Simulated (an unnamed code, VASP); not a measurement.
**Two plane-wave programs on SiC**

Contents of POSCAR:

```
SiC
1.0
    0.0000000000      2.1790000000      2.1790000000
    2.1790000000      0.0000000000      2.1790000000
    2.1790000000      2.1790000000      0.0000000000
Si C
1 1
Direct
    0.0000000000      0.0000000000      0.0000000000
    0.2500000000      0.2500000000      0.2500000000
```

Contents of INCAR.step1:

```
SYSTEM = SiC
PREC = Accurate ; ENCUT = 600
ISMEAR = 0 ; SIGMA = 0.02
LREAL = .FALSE. ; LASPH = .TRUE.
NELM = 100 ; GGA = PE
ALGO = Normal ; EDIFF = 1E-4
LWAVE = .TRUE. ; LCHARG = .FALSE.
```

File INCAR.step2:

```
SYSTEM = SiC
PREC = Accurate ; ENCUT = 600
EDIFF = 1E-6 ; ISMEAR = 0
SIGMA = 0.02 ; LREAL = .FALSE.
LASPH = .TRUE. ; NELM = 100
ALGO = Normal ; ISIF = 3
LWAVE = .FALSE. ; LCHARG = .FALSE.
METAGGA = R2SCAN ; LMIXTAU = .TRUE.
IBRION = 2 ; NSW = 100
EDIFFG = -0.005 ; ISTART = 1
```

KPOINTS

```
regular mesh
0
G
  10 10 10
  0 0 0
```

Input for the unnamed code:

```yaml
crystal:
  lattice:
    - [0.0, 2.179, 2.179]
    - [2.179, 0.0, 2.179]
    - [2.179, 2.179, 0.0]
  atoms:
    - { symbol: Si, position: [0.0, 0.0, 0.0] }
    - { symbol: C, position: [0.25, 0.25, 0.25] }
basis:
  ecutwfc: 500
kpoints:
  mp_grid: { grid: [10, 10, 10] }
hamiltonian:
  xc: r2scan
scf:
  occupations: { method: gaussian, width: 0.02 }
output:
  forces: true
  stress: true
  eigenvalues: true
relax:
  adjacent_minimum: "off"
  f_tol: 0.005
  max_steps: 80
  cell: { stress_tol: 0.05 }
```

Alike in both runs: task relaxation of cell and atoms; functional r2SCAN; k mesh 10 × 10 × 10; occupations gaussian, width 0.02 eV; no spin polarisation.

|  | VASP | unnamed code |
| --- | --- | --- |
| version | VASP 6.6.1 | unnamed code |
| potentials or method | VASP PAW PBE potentials, release 64 (Si, C) | scalar-relativistic, plane waves, PAW |
| plane-wave cutoff (eV) | 600 | 500 |
| valence electrons in the cell | 8 | 8 |

```csv
,VASP,unnamed code,unnamed code less VASP
"gap on the k mesh at the Fermi level, each at its own relaxed structure (eV)",1.72,1.71,-0.011
relaxed volume (Å³/atom),10.32,10.33,+0.017
relaxed cell length with the largest relative difference (Å),3.079,3.080,+0.0016
```

Caveats: the PAW data sets were made with another functional, which shifts forces and pressure a little (VASP). r2SCAN opens gaps a little over a GGA but as a rule still falls short of measured ones. A k mesh can miss the band edges.

How long it took:

|  | unnamed code | VASP |
| --- | --- | --- |
| wall time | 7.6 s | not given |
| run on | 1 thread | 1 core |
| processor | Intel Xeon Platinum 8375C (Ice Lake) | AMD EPYC 9R45 (Zen 5) |
| launch command | `dft run input.yaml --threads 1 --pin off --max-ram 2560MiB --backend cpu --events-out ev --progress --plain --runs-dir out` | `mpirun -np 1 vasp_std > vasp.out` |

Each time is that of a single run on a shared host, so it is rough. The unnamed code's time covers its whole relaxation, of 4 steps. The unnamed code was a development build. These times show the scale of the cost.
